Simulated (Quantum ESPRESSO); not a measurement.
# MnAu (Pm-3m) in Quantum ESPRESSO: reference runs, part 3 of 3

Quantum ESPRESSO 7.5.

### 8 Single point, PBE, collinear spin, ferromagnetic start, 16.83 Å³/atom

File pw.in:

```
&CONTROL
  calculation = 'scf'
  prefix = 'pwscf'
  outdir = './tmp'
  pseudo_dir = './pseudo'
  tprnfor = .true.
  tstress = .true.
  disk_io = 'nowf'
/
&SYSTEM
  ibrav = 0
  nat = 2
  ntyp = 2
  ecutwfc = 65
  ecutrho = 780
  nbnd = 28
  occupations = 'smearing'
  smearing = 'fd'
  degauss = 0.00367493
  nspin = 2
  starting_magnetization(1) = 0
  starting_magnetization(2) = 0.2667
/
&ELECTRONS
  conv_thr = 4d-10
  electron_maxstep = 120
  mixing_beta = 0.3
/
ATOMIC_SPECIES
Au   196.9666 Au_ONCV_PBE-1.0.oncvpsp.upf
Mn    54.9380 mn_pbe_v1.5.uspp.F.UPF
CELL_PARAMETERS angstrom
   3.2290021200    0.0000000000    0.0000000000
   0.0000000000    3.2290021200    0.0000000000
   0.0000000000    0.0000000000    3.2290021200
ATOMIC_POSITIONS crystal
Au     0.0000000000    0.0000000000    0.0000000000
Mn     0.5000000000    0.5000000000    0.5000000000
K_POINTS automatic
8 8 8 0 0 0
```

Potentials or basis: SSSP 1.3 efficiency PBE.

Started as:

```sh
$ OMP_NUM_THREADS=1 mpirun -n 2 pw.x -nk 2 -in pw.in > pw.out
```

pw.out:

```text
This program is part of the open-source Quantum ESPRESSO suite
     for quantum simulation of materials; please cite
         "P. Giannozzi et al., J. Phys.:Condens. Matter 21 395502 (2009);
         "P. Giannozzi et al., J. Phys.:Condens. Matter 29 465901 (2017);
         "P. Giannozzi et al., J. Chem. Phys. 152 154105 (2020);
     in publications or presentations arising from this work. More details at

     Message from routine setup:
     using ibrav=0 with symmetry is DISCOURAGED, use correct ibrav instead

     K-points division:     npool     =       2
     Subspace diagonalization in iterative solution of the eigenvalue problem:
     a serial algorithm will be used

     G-vector sticks info
     --------------------
     sticks:   dense  smooth     PW     G-vecs:    dense   smooth      PW
     Sum        2313     777    241                83599    16135    2777

     Using Slab Decomposition

     bravais-lattice index     =            0
     lattice parameter (alat)  =       6.1019  a.u.
     unit-cell volume          =     227.1965 (a.u.)^3
     number of atoms/cell      =            2
     number of atomic types    =            2
     number of electrons       =        34.00
     number of Kohn-Sham states=           28
     kinetic-energy cutoff     =      65.0000  Ry
     charge density cutoff     =     780.0000  Ry
     scf convergence threshold =      4.0E-10
     mixing beta               =       0.3000
     number of iterations used =            8  plain     mixing
     Exchange-correlation=  SLA  PW   PBX  PBC
                           (   1   4   3   4   0   0   0)

     celldm(1)=   6.101930  celldm(2)=   0.000000  celldm(3)=   0.000000
     celldm(4)=   0.000000  celldm(5)=   0.000000  celldm(6)=   0.000000

     crystal axes: (cart. coord. in units of alat)
               a(1) = (   1.000000   0.000000   0.000000 )
               a(2) = (   0.000000   1.000000   0.000000 )
               a(3) = (   0.000000   0.000000   1.000000 )

     reciprocal axes: (cart. coord. in units 2 pi/alat)
               b(1) = (  1.000000  0.000000  0.000000 )
               b(2) = (  0.000000  1.000000  0.000000 )
               b(3) = (  0.000000  0.000000  1.000000 )

     PseudoPot. # 1 for Au read from file:
     Au_ONCV_PBE-1.0.oncvpsp.upf
     Pseudo is Norm-conserving, Zval = 19.0
     Generated using ONCVPSP code by D. R. Hamann
     Using radial grid of 1278 points,  8 beta functions with:
                l(1) =   0
                l(2) =   0
                l(3) =   1
                l(4) =   1
                l(5) =   2
                l(6) =   2
                l(7) =   3
                l(8) =   3

     PseudoPot. # 2 for Mn read from file:
     mn_pbe_v1.5.uspp.F.UPF
     Pseudo is Ultrasoft + core correction, Zval = 15.0
     Generated by new atomic code, or converted to UPF format
     Using radial grid of  859 points,  6 beta functions with:
                l(1) =   0
                l(2) =   0
                l(3) =   1
                l(4) =   1
                l(5) =   2
                l(6) =   2
     Q(r) pseudized with  8 coefficients,  rinner =    0.950   0.950   0.950
                                                       0.950   0.950

     atomic species   valence    mass     pseudopotential
     Au               19.00   196.96660     Au( 1.00)
     Mn               15.00    54.93800     Mn( 1.00)

     Starting magnetic structure
     atomic species   magnetization
     Au              0.000
     Mn              0.267

     48 Sym. Ops., with inversion, found

   Cartesian axes

     site n.     atom                  positions (alat units)
         1        Au     tau(   1) = (   0.0000000   0.0000000   0.0000000  )
         2        Mn     tau(   2) = (   0.5000000   0.5000000   0.5000000  )

     number of k points=    35  Fermi-Dirac smearing, width (Ry)=  0.0037
                       cart. coord. in units 2pi/alat
        k(    1) = (   0.0000000   0.0000000   0.0000000), wk =   0.0019531
        k(    2) = (   0.0000000   0.0000000   0.1250000), wk =   0.0117188
        k(    3) = (   0.0000000   0.0000000   0.2500000), wk =   0.0117188
        k(    4) = (   0.0000000   0.0000000   0.3750000), wk =   0.0117188
        k(    5) = (   0.0000000   0.0000000  -0.5000000), wk =   0.0058594
        k(    6) = (   0.0000000   0.1250000   0.1250000), wk =   0.0234375
[... 27 lines left out ...]
        k(   34) = (   0.3750000  -0.5000000  -0.5000000), wk =   0.0117188
        k(   35) = (  -0.5000000  -0.5000000  -0.5000000), wk =   0.0019531

     Dense  grid:    83599 G-vectors     FFT dimensions: (  60,  60,  60)

     Smooth grid:    16135 G-vectors     FFT dimensions: (  32,  32,  32)

     Check: negative core charge=   -0.000012
     Generating pointlists ...
     new r_m :   0.3572 (alat units)  2.1798 (a.u.) for type    1
     new r_m :   0.3572 (alat units)  2.1798 (a.u.) for type    2

     Initial potential from superposition of free atoms

     starting charge      33.4998, renormalised to      34.0000
     Starting wfcs are   23 randomized atomic wfcs +    5 random wfcs

     Self-consistent Calculation

     iteration #  1     ecut=    65.00 Ry     beta= 0.30
     Davidson diagonalization with overlap
     ethr =  1.00E-02,  avg # of iterations =  5.0

     Threshold (ethr) on eigenvalues was too large:
     Diagonalizing with lowered threshold

     Davidson diagonalization with overlap
     ethr =  8.25E-04,  avg # of iterations =  1.1

     total energy              =    -485.83366574 Ry
     estimated scf accuracy    <       0.28584109 Ry

     total magnetization       =     3.96 Bohr mag/cell
     absolute magnetization    =     4.04 Bohr mag/cell

     iteration #  2     ecut=    65.00 Ry     beta= 0.30
     Davidson diagonalization with overlap
     ethr =  8.41E-04,  avg # of iterations =  1.7
[... 101 lines left out ...]
     iteration # 11     ecut=    65.00 Ry     beta= 0.30
     Davidson diagonalization with overlap
     ethr =  1.29E-11,  avg # of iterations =  1.9

     negative rho (up, down):  0.000E+00 6.899E-05

     Magnetic moment per site  (integrated on atomic sphere of radius R)
     atom   1 (R=0.357)  charge= 17.1219  magn=  0.0856
     atom   2 (R=0.357)  charge= 13.6005  magn=  3.9632

     End of self-consistent calculation

 ------ SPIN UP ------------

          k = 0.0000 0.0000 0.0000 (  2007 PWs)   bands (ev):

   -89.1538 -64.5604 -40.4609 -40.4609 -40.4609 -33.2815 -33.2815 -33.2815
     7.8510  10.8231  10.8231  12.6866  12.6866  12.6866  14.5562  14.5562
    15.4070  15.4070  15.4070  23.0666  23.0666  23.0666  28.1188  30.0093
    30.0093  34.4269  34.4269  34.4269

          k = 0.0000 0.0000 0.1250 (  2007 PWs)   bands (ev):

   -89.1537 -64.5602 -40.4649 -40.4605 -40.4605 -33.2849 -33.2814 -33.2814
     8.1164  10.9157  10.9639  12.6523  12.6523  12.7514  14.4449  14.5993
    15.1995  15.1995  15.3281  21.4802  23.6155  23.6155  28.7353  29.8537
    31.2755  34.1016  34.5469  34.5469
[... 218 lines left out ...]
          k = 0.3750-0.5000-0.5000 (  1984 PWs)   bands (ev):

   -89.1521 -64.5565 -40.4844 -40.4844 -40.4799 -33.3007 -33.3007 -33.2976
    11.1289  11.3503  11.3503  12.7498  13.5033  13.5033  13.9841  14.1739
    14.9559  15.0121  19.6427  20.8760  20.8760  22.0054  23.7512  24.5925
    25.2809  25.2809  41.4042  41.4042

          k =-0.5000-0.5000-0.5000 (  2008 PWs)   bands (ev):

   -89.1520 -64.5563 -40.4839 -40.4839 -40.4839 -33.3008 -33.3008 -33.3008
    11.2699  11.2699  11.2699  13.3655  13.3655  13.3655  13.9906  13.9906
    15.0156  15.0156  20.0406  22.2618  22.3719  22.3719  22.3719  23.7161
    23.7161  23.7161  43.7760  43.7760

 ------ SPIN DOWN ----------

          k = 0.0000 0.0000 0.0000 (  2007 PWs)   bands (ev):

   -89.0930 -60.1163 -40.3521 -40.3521 -40.3521 -28.9354 -28.9354 -28.9354
     8.1793  11.1539  11.1539  13.0734  13.0734  13.0734  17.8852  17.8852
    18.8560  18.8560  18.8560  23.5441  23.5441  23.5441  29.3607  31.1272
    31.1272  34.4894  34.4894  34.4894

          k = 0.0000 0.0000 0.1250 (  2007 PWs)   bands (ev):

   -89.0929 -60.1161 -40.3562 -40.3517 -40.3517 -28.9397 -28.9353 -28.9353
     8.4427  11.2198  11.2958  12.9919  12.9919  13.1082  17.7755  17.8811
    18.5939  18.5939  18.7995  22.1702  24.1897  24.1897  29.9298  31.0148
    32.2507  34.1447  34.6773  34.6773
[... 218 lines left out ...]
          k = 0.3750-0.5000-0.5000 (  1984 PWs)   bands (ev):

   -89.0913 -60.1117 -40.3762 -40.3762 -40.3717 -28.9590 -28.9590 -28.9549
    11.3210  11.5287  11.5287  13.4386  14.0497  15.7586  15.8861  15.8861
    19.0298  19.2072  20.3981  22.2466  22.2466  23.4759  24.5517  25.7807
    26.1654  26.1654  41.5610  41.5610

          k =-0.5000-0.5000-0.5000 (  2008 PWs)   bands (ev):

   -89.0912 -60.1114 -40.3758 -40.3758 -40.3758 -28.9589 -28.9589 -28.9589
    11.4175  11.4175  11.4175  14.0563  14.0563  15.8209  15.8209  15.8209
    19.2127  19.2127  19.9607  23.7546  23.7546  23.7546  23.9909  24.5728
    24.5728  24.5728  43.8509  43.8521

     the Fermi energy is    16.9666 ev

!    total energy              =    -485.88528817 Ry
     estimated scf accuracy    <          9.7E-11 Ry
     smearing contrib. (-TS)   =      -0.00077484 Ry
     internal energy E=F+TS    =    -485.88451333 Ry

     The total energy is F=E-TS. E is the sum of the following terms:
     one-electron contribution =    -200.56737582 Ry
     hartree contribution      =     114.08927261 Ry
     xc contribution           =     -52.01469257 Ry
     ewald contribution        =    -347.39171755 Ry

     total magnetization       =     4.13 Bohr mag/cell
     absolute magnetization    =     4.30 Bohr mag/cell

     convergence has been achieved in  11 iterations

     negative rho (up, down):  0.000E+00 6.899E-05

     Forces acting on atoms (cartesian axes, Ry/au):

     atom    1 type  1   force =     0.00000000    0.00000000    0.00000000
     atom    2 type  2   force =     0.00000000    0.00000000    0.00000000

     Total force =     0.000000     Total SCF correction =     0.000000

     Computing stress (Cartesian axis) and pressure

     negative rho (up, down):  0.000E+00 6.899E-05
          total   stress  (Ry/bohr**3)                   (kbar)     P=      -16.46
  -0.00011186   0.00000000   0.00000000          -16.46        0.00        0.00
   0.00000000  -0.00011186   0.00000000            0.00      -16.46        0.00
   0.00000000   0.00000000  -0.00011186            0.00        0.00      -16.46

=------------------------------------------------------------------------------=
   JOB DONE.
=------------------------------------------------------------------------------=
```

What came out:

```yaml
Free_energy: -6610.8061 eV
Pressure: -1.6 GPa
Band_gap_on_the_k_mesh: none (metal or under the smearing width)
Net_moment: 4.13 μB per cell
Absolute_moment: 4.30 μB per cell
Site_moments: Au +0.09; Mn +3.96 μB
Valence_electrons_inside_the_program's_atomic_spheres: Au 17.12; Mn 13.60
```

### 9 Single point, PBE, collinear spin, ferromagnetic start, 17.16 Å³/atom

Changes to pw.in since step 8:

```diff
@@ -32,5 +32,5 @@
 CELL_PARAMETERS angstrom
-   3.2290021200    0.0000000000    0.0000000000
-   0.0000000000    3.2290021200    0.0000000000
-   0.0000000000    0.0000000000    3.2290021200
+   3.2499702538    0.0000000000    0.0000000000
+   0.0000000000    3.2499702538    0.0000000000
+   0.0000000000    0.0000000000    3.2499702538
 ATOMIC_POSITIONS crystal
```

Potentials or basis: SSSP 1.3 efficiency PBE.

Started as:

```sh
$ OMP_NUM_THREADS=1 mpirun -n 2 pw.x -nk 2 -in pw.in > pw.out
```

The run converged. Its results:

```
Free energy                                           : -6610.7956 eV
Pressure                                              : -3.5 GPa
Band gap on the k mesh                                : none (metal or under the smearing width)
Net moment                                            : 4.18 μB per cell
Absolute moment                                       : 4.34 μB per cell
Site moments                                          : Au +0.09; Mn +4.01 μB
Valence electrons inside the program's atomic spheres : Au 17.16; Mn 13.61
```

### 10 Single point, PBE, collinear spin, ferromagnetic start, 17.49 Å³/atom

Changes to pw.in since step 9:

```diff
@@ -32,5 +32,5 @@
 CELL_PARAMETERS angstrom
-   3.2499702538    0.0000000000    0.0000000000
-   0.0000000000    3.2499702538    0.0000000000
-   0.0000000000    0.0000000000    3.2499702538
+   3.2706712594    0.0000000000    0.0000000000
+   0.0000000000    3.2706712594    0.0000000000
+   0.0000000000    0.0000000000    3.2706712594
 ATOMIC_POSITIONS crystal
```

Started as:

```sh
$ OMP_NUM_THREADS=1 mpirun -n 2 pw.x -nk 2 -in pw.in > pw.out
```

It converged, with:

```
Free energy                                           : -6610.7777 eV
Pressure                                              : -5.3 GPa
Band gap on the k mesh                                : none (metal or under the smearing width)
Net moment                                            : 4.21 μB per cell
Absolute moment                                       : 4.37 μB per cell
Site moments                                          : Au +0.08; Mn +4.04 μB
Valence electrons inside the program's atomic spheres : Au 17.20; Mn 13.61
```

### 11 Equation of state, PBE, collinear spin, ferromagnetic start

Potentials or basis: SSSP 1.3 efficiency PBE.

This step only gathers the single runs of the series.

Results:

```
Equilibrium volume                      : 16.57 Å³/atom
Bulk modulus                            : 108 GPa
Pressure derivative of the bulk modulus : 4.6 (rough: it moves with the points fitted)
```

Energy against volume, from the lowest point:
```tsv
volume (Å³/atom)	energy (meV/atom)
15.513	25.67
15.843	11.58
16.173	3.28
16.503	0.00
16.834	1.20
17.164	6.45
17.494	15.42
```

### 12 The runs side by side

```tsv
task	cell	gap on the mesh (eV)	pressure (GPa)	moment (μB)
single point	as given	none	0.4	4.08
single point	atoms moved at random, drawn with an rms of 0.05 Å	none	0.8	4.08
equation of state	as given	-	-	-
```

Alike in all rows: level PBE; potentials or basis SSSP 1.3 efficiency PBE; spin collinear, ferromagnetic start; k mesh 8 × 8 × 8; cutoff (eV) 884; smearing fermi-dirac 0.05 eV.

Absolute energies hang on the potentials; compare differences alone.
